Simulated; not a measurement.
**BiClO: single point with PBE**

The system is BiClO.

```
Bi Cl O
1.0
     3.88551    0.00000    0.00000
     0.00000    3.88551    0.00000
     0.00000    0.00000    7.34890
Bi Cl O
2 2 2
Direct
  0.00000 0.50000 0.67096
  0.50000 0.00000 0.32904
  0.50000 0.00000 0.85280
  0.00000 0.50000 0.14720
  0.50000 0.50000 0.50000
  0.00000 0.00000 0.50000
```

- Program: an electronic-structure code
- Task: single point
- Functional: PBE
- Potentials or basis: built-in PAW
- Cutoff: 420 eV (not typed: the program's choice for these potentials)
- k mesh: 7 × 7 × 4
- Occupations: fermi-dirac, width 0.05 eV
- Spin: no spin polarisation

```json
{"Pressure": "4.2 GPa", "Largest force": "0.337 eV/Å", "Band gap on the k mesh": "2.64 eV, indirect (least direct gap 3.02 eV)"}
```

Forces in eV/Å, atoms in the order of the input:
```
Bi   0.000  0.000  0.337
Bi   0.000  0.000 -0.337
Cl   0.000  0.000  0.024
Cl   0.000  0.000 -0.024
O    0.000  0.000  0.000
O    0.000  0.000  0.000
```

Stress tensor (GPa, compression positive):
```
4.24 0.00 0.00
0.00 4.24 0.00
0.00 0.00 4.01
```

Levels at points of the mesh, in eV from the valence-band top:
```csv
k point,band 26,band 27,band 28,band 29,band 30,band 31
"(0.00, 0.00, 0.00)",-1.07,-0.99,-0.75,3.13,3.83,5.37
"(0.00, 0.00, -0.50)",-0.82,-0.41,-0.39,2.64,3.05,5.39
```

Run time: 3.7 s on 2 threads of Arm Neoverse V2, on a shared host, peak memory 0.42 GiB.

Caveat: odd divisions of the mesh miss points on the zone boundary, where band edges often lie, so the gap on the mesh can be too wide; spin-orbit coupling is left out, which as a rule narrows the gap of such compounds by several tenths of an eV. A k mesh can miss the band edges.
